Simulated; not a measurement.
# AlP: other elements on the same sites, part 3 of 4

What happens to the structure of AlP under Al → Ga, P → Sb; Al → In, P → Sb? Each swap replaces an element on all its sites; cell and atoms are relaxed again.

DFT PBE, scalar-relativistic, plane waves, PAW. The steps go on from the part before.

## (7) A first look at the start (InSb)

File input.yaml:

```yaml
crystal:
  lattice:
    - [4.4700320445, 0.0, 0.0]
    - [-2.2350160223, 3.8711613062, 0.0]
    - [0.0, 0.0, 7.33676449]
  atoms:
    - { symbol: In, position: [0.3333333333, 0.6666666667, 4.68389e-05] }
    - { symbol: In, position: [0.6666666667, 0.3333333333, 0.5000468389] }
    - { symbol: Sb, position: [0.3333333333, 0.6666666667, 0.3749531611] }
    - { symbol: Sb, position: [0.6666666667, 0.3333333333, 0.8749531611] }
basis:
  ecutwfc: 420
kpoints:
  mp_grid: { grid: [6, 6, 4] }
hamiltonian:
  xc: pbe
scf:
  occupations: { method: gaussian, width: 0.1 }
output:
  forces: true
  stress: true
  eigenvalues: true
```

Command:

```sh
> dft run input.yaml --threads 1 --pin off --max-ram 2560MiB --backend cpu --events-out ev --progress --plain --runs-dir out
```

The log of the run, shortened:

```text
[...]
SCF converged after 7 iterations
Free energy (F): -24164.736320 eV
[...]
E sigma→0 (E₀):  -24164.736203 eV
Entropy (-TS):   -0.000235 eV (-0.059 meV/atom)
Fermi energy:    8.505320 eV
[...]
--- Forces (eV/Å), atoms counted from 1 ---
  atom   1  In     0.00000000     0.00000000     0.04822160
  atom   2  In     0.00000000    -0.00000000     0.04822160
  atom   3  Sb    -0.00000000     0.00000000    -0.04822218
  atom   4  Sb     0.00000000    -0.00000000    -0.04822218
[...]
--- Stress (GPa, compression-positive) ---
        7.189954       0.000000       0.000000
        0.000000       7.189954      -0.000000
        0.000000      -0.000000       7.171863
  P = ⅓ Tr σ = 7.1839 GPa (71.839 kbar)
--- Band table (eV; the first three rows and the last of 21) ---
[...]
```

It took 3.7 s on 1 thread of Intel Xeon 6975P-C (Granite Rapids), shared host; peak memory 0.42 GiB.

From the probe: pressure 7.2 GPa, largest force 0.05 eV/Å, gap on this mesh 0.25 eV. By this gap the next run takes a mesh of 12×12×6 and a smearing of 0.01 eV.

## (8) Relaxing cell and atoms (InSb)

input.yaml, as its differences from that of step 7:

```diff
@@ -13,3 +13,3 @@
 kpoints:
-  mp_grid: { grid: [6, 6, 4] }
+  mp_grid: { grid: [12, 12, 6] }
 hamiltonian:
@@ -17,3 +17,3 @@
 scf:
-  occupations: { method: gaussian, width: 0.1 }
+  occupations: { method: gaussian, width: 0.01 }
 output:
@@ -22 +22,6 @@
   eigenvalues: true
+relax:
+  adjacent_minimum: "off"
+  f_tol: 0.01
+  max_steps: 60
+  cell: { stress_tol: 0.1 }
```

Command:

```sh
> dft run input.yaml --threads 1 --pin off --max-ram 2560MiB --backend cpu --events-out ev --progress --plain --runs-dir out
```

The log of the run:

```text
Warning: RAYON_NUM_THREADS=1 ignored (pool sized by the plan → 1); use --threads N
[... 2 set-up lines as earlier in the session ...]
Pseudopotential: In, paw, valence charge 13, recommended cutoff 420 eV (normal), In.paw
[... 6 set-up lines as earlier in the session ...]
Crystal: 4 atoms, lattice volume = 126.957 Å³
Basis set: ecut = 420 eV, 2539 PW (Γ), exchange–correlation on 60×60×100 points (8 copies of the dense FFT grid, shifted against one another)
Bands: 34, of which v1, the nominal top of the filled ones, is band 28 counted from 1 (27 counted from 0)
[... 1 set-up line as earlier in the session ...]
Space group: P63mc (ITA 186), of the structure as read, at distance tolerance 5.0e-5 Å
k-points: 76 of 864 (time reversal used)
Non-local potential: In, projectors of the file, l = 0: 2, l = 1: 2, l = 2: 2, l = 3: 2
[... 2 set-up lines as earlier in the session ...]
PAW one-centre angular grid: In, 590 points (default); XC on 64 Gauss nodes
[... 4 set-up lines as earlier in the session ...]
SCF iter   1: F=—  HF=-24164.763618 eV  |F-HF|=—  |Δ(HF+E_count)|=         —  Δρ=1.53e-3  dr2=6.15e-3  ethr=1.77e-3  ⟨swp⟩=7.7  Hψ=11867  notcnv=0
preconditioner: auto → Resta (q_TF=auto, 2.380 Å⁻¹)  ε∞=3.1  [insulator: Δε(μ)=0.237 eV  Ē_g=13.643 eV  σ=0.010 eV  W_gap=1.00  n_scr=34 (ndim 8)  ℏωp=19.8 eV  f_vac=0.082  D(μ)=0.00/eV (n_scr^D=0)  ε∞_Penn≈3.1]
SCF iter   2: F=—  HF=-24164.759623 eV  |F-HF|=—  |Δ(HF+E_count)|=   4.00e-3  Δρ=8.76e-4  dr2=1.88e-3  ethr=1.10e-5  ⟨swp⟩=2.7  Hψ=5789  notcnv=0  defer=107
SCF iter   3: F=—  HF=-24164.759445 eV  |F-HF|=—  |Δ(HF+E_count)|=   1.78e-4  Δρ=4.03e-4  dr2=1.46e-4  ethr=3.35e-6  ⟨swp⟩=2.1  Hψ=4965  notcnv=0  defer=107
SCF iter   4: F=—  HF=-24164.759395 eV  |F-HF|=—  |Δ(HF+E_count)|=   4.98e-5  Δρ=1.54e-4  dr2=3.05e-5  ethr=2.60e-7  ⟨swp⟩=2.0  Hψ=4567  notcnv=0  defer=107
SCF iter   5: F=—  HF=-24164.759423 eV  |F-HF|=—  |Δ(HF+E_count)|=   2.80e-5  Δρ=4.54e-5  dr2=2.48e-6  ethr=5.45e-8  ⟨swp⟩=2.0  Hψ=4605  notcnv=0  defer=107
SCF iter   6: F=—  HF=-24164.759423 eV  |F-HF|=—  |Δ(HF+E_count)|=   6.80e-7  Δρ=1.05e-5  dr2=1.06e-7  ethr=4.42e-9  ⟨swp⟩=2.0  Hψ=4605  notcnv=0  defer=107
SCF iter   7: F=-24164.759423 eV  HF=-24164.759423 eV  |F-HF|=2.00e-9  |Δ(HF+E_count)|=   4.06e-8  Δρ=1.53e-6  dr2=2.06e-9  ethr=1.79e-10  ⟨swp⟩=9.4  Hψ=10487  notcnv=0
SCF 1 converged in 7 iterations: F = -24164.759423 eV  dr2 = 2.06e-9
relax step   1: F+E_penalty+E_count = -24164.75942345 eV  Δ(F+E_penalty+E_count) = +0.000e0 eV  max|allowed force component| = 4.387e-2 eV/Å  Δτ_max = 0.0000 Å  P = +7.182 GPa  Ω = 126.957 Å³  (7 SCF iters, dr2 threshold 1.00e-7 eV, accepted)
Crystal: 4 atoms, lattice volume = 145.826 Å³
Basis set: ecut = 420 eV, 2839 PW (Γ), exchange–correlation on 60×60×100 points (8 copies of the dense FFT grid, shifted against one another)
[... 2 set-up lines as earlier in the session ...]
iter 1 solved again at ethr=3.55e-5 eV; its pass at ethr=3.10e-3 eV (dr2=1.99e-2 eV) is discarded
SCF iter   1: F=—  HF=-24165.123808 eV  |F-HF|=—  |Δ(HF+E_count)|=         —  Δρ=3.39e-3  dr2=1.94e-2  ethr=3.55e-5  ⟨swp⟩=2.1  Hψ=15568  notcnv=0
preconditioner: auto → Kerker (q_TF=auto, 2.326 Å⁻¹)  [metal: Δε(μ)=0.000 eV  Ē_g=13.116 eV  σ=0.010 eV  W_gap=0.00  n_scr=34 (ndim 8)  ℏωp=18.4 eV  f_vac=0.140  D(μ)=0.26/eV (n_scr^D=0)]
SCF iter   2: F=—  HF=-24165.125450 eV  |F-HF|=—  |Δ(HF+E_count)|=   1.64e-3  Δρ=2.28e-3  dr2=1.08e-2  ethr=3.46e-5  ⟨swp⟩=1.2  Hψ=2607  notcnv=0
SCF iter   3: F=—  HF=-24165.128261 eV  |F-HF|=—  |Δ(HF+E_count)|=   2.81e-3  Δρ=5.65e-4  dr2=1.26e-3  ethr=1.92e-5  ⟨swp⟩=2.0  Hψ=3378  notcnv=0
SCF iter   4: F=—  HF=-24165.129612 eV  |F-HF|=—  |Δ(HF+E_count)|=   1.35e-3  Δρ=2.49e-4  dr2=1.97e-4  ethr=2.25e-6  ⟨swp⟩=2.2  Hψ=3671  notcnv=0
SCF iter   5: F=—  HF=-24165.129936 eV  |F-HF|=—  |Δ(HF+E_count)|=   3.24e-4  Δρ=7.60e-5  dr2=1.57e-5  ethr=3.52e-7  ⟨swp⟩=2.0  Hψ=4401  notcnv=0
SCF iter   6: F=—  HF=-24165.129993 eV  |F-HF|=—  |Δ(HF+E_count)|=   5.67e-5  Δρ=2.89e-5  dr2=2.69e-6  ethr=2.80e-8  ⟨swp⟩=2.0  Hψ=3503  notcnv=0
SCF iter   7: F=—  HF=-24165.130001 eV  |F-HF|=—  |Δ(HF+E_count)|=   8.16e-6  Δρ=1.17e-5  dr2=4.30e-7  ethr=4.81e-9  ⟨swp⟩=2.0  Hψ=3193  notcnv=0
SCF iter   8: F=-24165.130002 eV  HF=-24165.130002 eV  |F-HF|=3.73e-8  |Δ(HF+E_count)|=   6.36e-7  Δρ=3.85e-6  dr2=3.25e-8  ethr=7.14e-10  ⟨swp⟩=6.4  Hψ=10458  notcnv=0
SCF 2 converged in 8 iterations: F = -24165.130002 eV  dr2 = 3.25e-8
relax step   2: F+E_penalty+E_count = -24165.13000161 eV  Δ(F+E_penalty+E_count) = -3.706e-1 eV  max|allowed force component| = 3.052e-2 eV/Å  Δτ_max = 0.0048 Å  P = +0.064 GPa  Ω = 145.826 Å³  energy of the carried Pulay correction = -4.174e-3 eV  (8 SCF iters, dr2 threshold 4.00e-7 eV, accepted)
Crystal: 4 atoms, lattice volume = 146.031 Å³
iter 1 solved again at ethr=5.10e-8 eV; its pass at ethr=3.10e-3 eV (dr2=2.85e-5 eV) is discarded
SCF iter   1: F=—  HF=-24165.130149 eV  |F-HF|=—  |Δ(HF+E_count)|=         —  Δρ=1.65e-4  dr2=2.39e-5  ethr=5.10e-8  ⟨swp⟩=3.1  Hψ=13746  notcnv=0
preconditioner: auto → Kerker (q_TF=auto, 2.325 Å⁻¹)  [metal: Δε(μ)=0.000 eV  Ē_g=13.100 eV  σ=0.010 eV  W_gap=0.00  n_scr=34 (ndim 8)  ℏωp=18.4 eV  f_vac=0.115  D(μ)=0.26/eV (n_scr^D=0)]
SCF iter   2: F=—  HF=-24165.130149 eV  |F-HF|=—  |Δ(HF+E_count)|=   1.90e-7  Δρ=8.76e-5  dr2=9.24e-6  ethr=4.27e-8  ⟨swp⟩=2.3  Hψ=3175  notcnv=0
SCF iter   3: F=—  HF=-24165.130148 eV  |F-HF|=—  |Δ(HF+E_count)|=   1.77e-6  Δρ=1.88e-5  dr2=1.23e-6  ethr=1.65e-8  ⟨swp⟩=2.1  Hψ=3938  notcnv=0
SCF iter   4: F=—  HF=-24165.130148 eV  |F-HF|=—  |Δ(HF+E_count)|=   3.38e-8  Δρ=7.04e-6  dr2=1.51e-7  ethr=2.19e-9  ⟨swp⟩=2.0  Hψ=3050  notcnv=0
SCF iter   5: F=-24165.130148 eV  HF=-24165.130148 eV  |F-HF|=3.69e-8  |Δ(HF+E_count)|=   1.25e-7  Δρ=2.78e-6  dr2=1.81e-8  ethr=1.04e-10  ⟨swp⟩=5.0  Hψ=8883  notcnv=0
SCF 3 converged in 5 iterations: F = -24165.130148 eV  dr2 = 1.81e-8
relax step   3: F+E_penalty+E_count = -24165.13014772 eV  Δ(F+E_penalty+E_count) = -1.461e-4 eV  max|allowed force component| = 9.241e-4 eV/Å  Δτ_max = 0.0028 Å  P = +0.014 GPa  Ω = 146.031 Å³  energy of the carried Pulay correction = -4.217e-3 eV  (5 SCF iters, dr2 threshold 5.82e-8 eV, accepted)
Basis set: ecut = 420 eV, 2839 PW (Γ), exchange–correlation on 64×64×108 points (8 copies of the dense FFT grid, shifted against one another)
[... 1 set-up line as earlier in the session ...]
iter 1 solved again at ethr=4.04e-7 eV; its pass at ethr=3.10e-3 eV (dr2=2.26e-4 eV) is discarded
SCF iter   1: F=—  HF=-24165.133131 eV  |F-HF|=—  |Δ(HF+E_count)|=         —  Δρ=1.49e-4  dr2=6.02e-6  ethr=4.04e-7  ⟨swp⟩=3.0  Hψ=18082  notcnv=0
preconditioner: auto → Kerker (q_TF=auto, 2.325 Å⁻¹)  [metal: Δε(μ)=0.000 eV  Ē_g=13.100 eV  σ=0.010 eV  W_gap=0.00  n_scr=34 (ndim 8)  ℏωp=18.4 eV  f_vac=0.114  D(μ)=0.26/eV (n_scr^D=0)]
SCF iter   2: F=—  HF=-24165.133144 eV  |F-HF|=—  |Δ(HF+E_count)|=   1.25e-5  Δρ=7.02e-5  dr2=1.16e-6  ethr=1.08e-8  ⟨swp⟩=2.0  Hψ=3734  notcnv=0
SCF iter   3: F=—  HF=-24165.133151 eV  |F-HF|=—  |Δ(HF+E_count)|=   7.31e-6  Δρ=1.71e-5  dr2=1.32e-7  ethr=2.06e-9  ⟨swp⟩=2.0  Hψ=3953  notcnv=0
SCF iter   4: F=—  HF=-24165.133151 eV  |F-HF|=—  |Δ(HF+E_count)|=   2.53e-7  Δρ=1.02e-6  dr2=1.23e-9  ethr=2.35e-10  ⟨swp⟩=2.1  Hψ=3612  notcnv=0
SCF iter   5: F=—  HF=-24165.133151 eV  |F-HF|=—  |Δ(HF+E_count)|=   3.61e-9  Δρ=3.56e-7  dr2=2.71e-10  ethr=1.00e-12  ⟨swp⟩=5.5  Hψ=10692  notcnv=0
SCF iter   6: F=-24165.133151 eV  HF=-24165.133151 eV  |F-HF|=1.24e-10  |Δ(HF+E_count)|=  6.73e-10  Δρ=1.31e-7  dr2=5.04e-11  ethr=1.00e-12  ⟨swp⟩=4.6  Hψ=8459  notcnv=0
SCF 4 converged in 6 iterations: F = -24165.133151 eV  dr2 = 5.04e-11
relax step   4: F+E_penalty+E_count = -24165.13315121 eV  Δ(F+E_penalty+E_count) = -3.003e-3 eV  max|allowed force component| = 1.025e-3 eV/Å  Δτ_max = 0.0000 Å  P = -0.001 GPa  Ω = 146.031 Å³  stress off target by 4.09e-2 GPa  SCF on the basis re-selected at this cell (its energy is not comparable with the rows above)  (6 SCF iters)
basis re-selected at this cell: Δ(F+E_penalty+E_count) = -3.003e-3 eV, ΔP = -0.015 GPa vs the last step (what re-selecting the basis moved, of the pressure what is left beyond the Pulay correction that the steps carried, after the strain that the cell walked since its last selection, with what the two solves' SCF thresholds leave and, on support functions, any second-order correction that the steps lacked; it is no measure of the basis error at this ecutwfc). The dense FFT grid was sized anew with the basis: this SCF ran on 32×32×54 points, the steps before it on 30×30×50, so part of this shift can come from that change (see relax.cell in the input reference). This SCF's stress stands 4.09e-2 GPa from its target on what of the cell is left free (relax.cell.stress_tol is 1.00e-1 GPa) and its largest allowed force component is 1.02e-3 eV/Å (relax.f_tol is 1.00e-2 eV/Å): within both
SCF converged after 6 iterations
Free energy (F): -24165.133151 eV
Harris-Foulkes:  -24165.133151 eV  (|F-HF|=1.24e-10)
Internal energy: -24165.133138 eV  (E = F + TS)
E sigma→0 (E₀):  -24165.133145 eV
Entropy (-TS):   -0.000013 eV (-0.003 meV/atom)
Fermi energy:    6.566226 eV
--- Per-component energies (eV) ---
  E_band       = -562.174964
  E_kinetic    = 898.280010
  E_local      = -6591.421482  (includes V_loc(G=0)·N_el)
  E_nonlocal   = 1459.471186
  E_hartree    = 2829.930832
  E_xc         = -706.000890
  E_vxc        = -389.121587  (∫ρ·V_xc dr)
  E_paw        = -17462.382956  (= ΣΔE_a)
  E_vpaw       = -1599.244789  (= ΣTr[D̂ρ^β])
  E_aug_tail   = 0.000048  (compensation charges beyond the density's cutoff)
  E_ewald      = -4593.009887
  E_smearing   = -0.000013  (= −TS)
  E_closure    = -0.000000  (closes the sum)
  Σ components = -24165.133151   (vs F -24165.133151, Δ=0.00e0)
--- Forces (eV/Å), atoms counted from 1 ---
  atom   1  In     0.00000000     0.00000000    -0.00102438
  atom   2  In    -0.00000000    -0.00000000    -0.00102438
  atom   3  Sb     0.00000000     0.00000000     0.00102477
  atom   4  Sb    -0.00000000    -0.00000000     0.00102477
  max |Σ_I F_I| component: 7.82e-7 eV/Å
--- Stress (GPa, compression-positive) ---
       -0.021811      -0.000000       0.000000
       -0.000000      -0.021811       0.000000
        0.000000       0.000000       0.040888
  P = ⅓ Tr σ = -0.0009 GPa (-0.009 kbar)
--- Band table (eV; the first three rows and the last of 76) ---
  k-point 0: bands = ["-21.9567", "-21.9567", "-21.9550", "-21.9550", "-21.9549", "-21.9549", "-21.9436", "-21.9436", "-21.9427", "-21.9427", "-7.9931", "-7.9579", "-7.9569", "-7.9569", "-7.9463", "-7.9463", "-7.8960", "-7.8960", "-7.8892", "-7.8892", "-3.7846", "-2.5948", "1.2143", "5.5935", "5.5935", "5.9704", "6.4615", "6.5662", "6.5662", "6.7850", "9.3828", "9.3828", "9.6572", "10.8486"]
  k-point 1: bands = ["-21.9567", "-21.9567", "-21.9550", "-21.9550", "-21.9549", "-21.9549", "-21.9435", "-21.9435", "-21.9427", "-21.9427", "-7.9907", "-7.9603", "-7.9563", "-7.9563", "-7.9471", "-7.9471", "-7.8955", "-7.8955", "-7.8896", "-7.8896", "-3.7280", "-2.7154", "1.4550", "5.0950", "5.6446", "5.6446", "6.4792", "6.4792", "6.8502", "7.1557", "9.4741", "9.4741", "9.6215", "10.7179"]
  k-point 2: bands = ["-21.9567", "-21.9567", "-21.9550", "-21.9550", "-21.9549", "-21.9549", "-21.9434", "-21.9434", "-21.9429", "-21.9429", "-7.9843", "-7.9667", "-7.9546", "-7.9546", "-7.9493", "-7.9493", "-7.8940", "-7.8940", "-7.8906", "-7.8906", "-3.5627", "-2.9960", "2.0911", "4.0062", "5.7914", "5.7914", "6.2649", "6.2649", "7.0376", "7.4870", "9.7150", "9.7150", "10.0031", "10.4072"]
  k-point 75: bands = ["-21.9562", "-21.9562", "-21.9547", "-21.9547", "-21.9546", "-21.9546", "-21.9428", "-21.9428", "-21.9427", "-21.9427", "-8.0061", "-8.0061", "-7.9355", "-7.9355", "-7.9341", "-7.9341", "-7.8946", "-7.8946", "-7.8945", "-7.8945", "-2.1842", "-2.1842", "1.0279", "1.0279", "3.7757", "3.7757", "5.2137", "5.2137", "8.0679", "8.0679", "10.5832", "10.5832", "11.3028", "11.3028"]
--- Relaxed structure (3 steps of the walk, 3 accepted, 1 SCFs on fresh bases) ---
  F+E_penalty+E_count = -24165.13315121 eV   max|allowed force component| = 1.025e-3 eV/Å   (the final SCF, on the basis selected at the relaxed cell)
  cell:  # Å, volume = 146.0310 Å³
    - [4.681157057762195, 3.023092155867266e-11, 6.452912906851015e-17]
    - [-2.3405785289072782, 4.054000931111765, -3.034632591275728e-17]
    - [1.0591311606077105e-16, 3.6355150020580364e-18, 7.694989166726715]
  atoms:
    - { symbol: In, position: [0.33333333333333337, 0.6666666666666666, 0.00031394030470249215] }
    - { symbol: In, position: [0.6666666666666667, 0.3333333333333334, 0.5003139403047027] }
    - { symbol: Sb, position: [0.33333333333333337, 0.6666666666666666, 0.37468605969529756] }
    - { symbol: Sb, position: [0.6666666666666667, 0.3333333333333334, 0.8746860596952976] }
```

Wall time 63 s (1 thread of Intel Xeon 6975P-C (Granite Rapids), shared host); peak memory 0.63 GiB.

Step by step:

| step | E - E(step 1) (eV/cell) | largest force component (eV/Å) | pressure (GPa) | volume (Å³) |
| --- | --- | --- | --- | --- |
| 1 | 0.0000 | 0.0439 | 7.18 | 126.96 |
| 2 | -0.3706 | 0.0305 | 0.06 | 145.83 |
| 3 | -0.3707 | 0.0009 | 0.01 | 146.03 |
| 4 | -0.3737 | 0.0010 | 0.00 | 146.03 |

Step 1 is the start. Step 4 repeats the geometry before it on a plane-wave basis chosen anew for that cell, so its energy need not be comparable with the rows above.

|  | before | after | change |
| --- | --- | --- | --- |
| a (Å) | 4.470 | 4.681 | +4.7 % |
| b (Å) | 4.470 | 4.681 | +4.7 % |
| c (Å) | 7.337 | 7.695 | +4.9 % |
| volume (Å³/atom) | 31.74 | 36.51 | +15.0 % |
| shortest distance (Å) | 2.739 | 2.870 | +4.8 % |
| space group (0.01 Å) | P6_3mc | P6_3mc | same |

The run keeps the 12 symmetry operations of the start, so it could not have lowered the symmetry.

## (9) Variant: mixing.algorithm broyden, mixing.beta 0.9, accuracy low

File input.yaml:

```yaml
crystal:
  lattice:
    - [4.6811570578, 0.0, 0.0]
    - [-2.3405785289, 4.0540009311, 0.0]
    - [0.0, 0.0, 7.6949891667]
  atoms:
    - { symbol: In, position: [0.3333333333, 0.6666666667, 0.0003139403] }
    - { symbol: In, position: [0.6666666667, 0.3333333333, 0.5003139403] }
    - { symbol: Sb, position: [0.3333333333, 0.6666666667, 0.3746860597] }
    - { symbol: Sb, position: [0.6666666667, 0.3333333333, 0.8746860597] }
basis:
  ecutwfc: 420
kpoints:
  mp_grid: { grid: [12, 12, 6] }
hamiltonian:
  xc: pbe
scf:
  occupations: { method: gaussian, width: 0.01 }
  mixing: { algorithm: broyden, beta: 0.9 }
output:
  forces: true
  eigenvalues: true
  stress: true
accuracy: low
```

Command:

```sh
> dft run input.yaml --threads 1 --pin off --max-ram 2560MiB --backend cpu --events-out ev --progress --plain --runs-dir out
```

The log of the run, shortened:

```text
Warning: RAYON_NUM_THREADS=1 ignored (pool sized by the plan → 1); use --threads N
[...]
[... 4 set-up lines as earlier in the session ...]
[...]
Crystal: 4 atoms, lattice volume = 146.031 Å³
[...]
--- Forces (eV/Å), atoms counted from 1 ---
  atom   1  In     0.00000000    -0.00000000    -0.00101733
  atom   2  In     0.00000000     0.00000000    -0.00101733
  atom   3  Sb     0.00000000    -0.00000000     0.00102327
  atom   4  Sb    -0.00000000     0.00000000     0.00102327
[...]
--- Stress (GPa, compression-positive) ---
       -0.021798       0.000000      -0.000000
       -0.000000      -0.021798      -0.000000
        0.000000       0.000000       0.040875
  P = ⅓ Tr σ = -0.0009 GPa (-0.009 kbar)
--- Band table (eV; the first three rows and the last of 76) ---
[...]
```

Wall time 17 s (1 thread of Intel Xeon 6975P-C (Granite Rapids), shared host); peak memory 0.59 GiB.

```
    run     ending  energy change  pressure (GPa)  gap (eV)  force (eV/Å)  cycles  time
 step 8  converged              0             0.0      0.00          0.00       -  63 s
variant  converged   0.0 meV/atom             0.0      0.00          0.00       8  17 s
```

The changed input (mixing and accuracy level) leaves the energy the same to the digits printed.

## (10) Second relaxation (InSb)

File input.yaml:

```yaml
crystal:
  lattice:
    - [4.6811570578, 0.0, 0.0]
    - [-2.3405785289, 4.0540009311, 0.0]
    - [0.0, 0.0, 7.6949891667]
  atoms:
    - { symbol: In, position: [0.3333333333, 0.6666666667, 0.0003139403] }
    - { symbol: In, position: [0.6666666667, 0.3333333333, 0.5003139403] }
    - { symbol: Sb, position: [0.3333333333, 0.6666666667, 0.3746860597] }
    - { symbol: Sb, position: [0.6666666667, 0.3333333333, 0.8746860597] }
basis:
  ecutwfc: 420
kpoints:
  mp_grid: { grid: [12, 12, 6] }
hamiltonian:
  xc: pbe
scf:
  occupations: { method: gaussian, width: 0.1 }
output:
  forces: true
  stress: true
  eigenvalues: true
relax:
  adjacent_minimum: "off"
  f_tol: 0.01
  max_steps: 60
  cell: { stress_tol: 0.1 }
```

Command:

```sh
> dft run input.yaml --threads 1 --pin off --max-ram 2560MiB --backend cpu --events-out ev --progress --plain --runs-dir out
```

The log of the run, shortened:

```text
Warning: RAYON_NUM_THREADS=1 ignored (pool sized by the plan → 1); use --threads N
[...]
[... 4 set-up lines as earlier in the session ...]
[...]
Crystal: 4 atoms, lattice volume = 146.031 Å³
[...]
  cell:  # Å, volume = 146.0310 Å³
    - [4.681157057765579, 0.0, 0.0]
    - [-2.3405785288827894, 4.05400093112981, 0.0]
    - [0.0, 0.0, 7.6949891667]
  atoms:
    - { symbol: In, position: [0.33333333333333337, 0.6666666666666667, 0.00031394030000000007] }
    - { symbol: In, position: [0.6666666666666665, 0.33333333333333337, 0.5003139403] }
    - { symbol: Sb, position: [0.33333333333333337, 0.6666666666666667, 0.3746860597] }
    - { symbol: Sb, position: [0.6666666666666665, 0.33333333333333337, 0.8746860597000001] }
```

It took 33 s on 1 thread of Intel Xeon 6975P-C (Granite Rapids), shared host; peak memory 0.63 GiB.

Relaxation path:

| step | E - E(step 1) (eV/cell) | largest force component (eV/Å) | pressure (GPa) | volume (Å³) |
| --- | --- | --- | --- | --- |
| 1 | 0.0000 | 0.0011 | 0.00 | 146.03 |
| 2 | 0.0000 | 0.0011 | 0.00 | 146.03 |

Step 1 is the start. Step 2 repeats the geometry before it on a plane-wave basis chosen anew for that cell, so its energy need not be comparable with the rows above.

|  | before | after | change |
| --- | --- | --- | --- |
| a (Å) | 4.681 | 4.681 | 0.0 % |
| b (Å) | 4.681 | 4.681 | 0.0 % |
| c (Å) | 7.695 | 7.695 | 0.0 % |
| volume (Å³/atom) | 36.51 | 36.51 | 0.0 % |
| shortest distance (Å) | 2.870 | 2.870 | 0.0 % |
| space group (0.01 Å) | P6_3mc | P6_3mc | same |

The run keeps the 12 symmetry operations of the start, so it could not have lowered the symmetry.

(Part 3 of 4 ends here.)
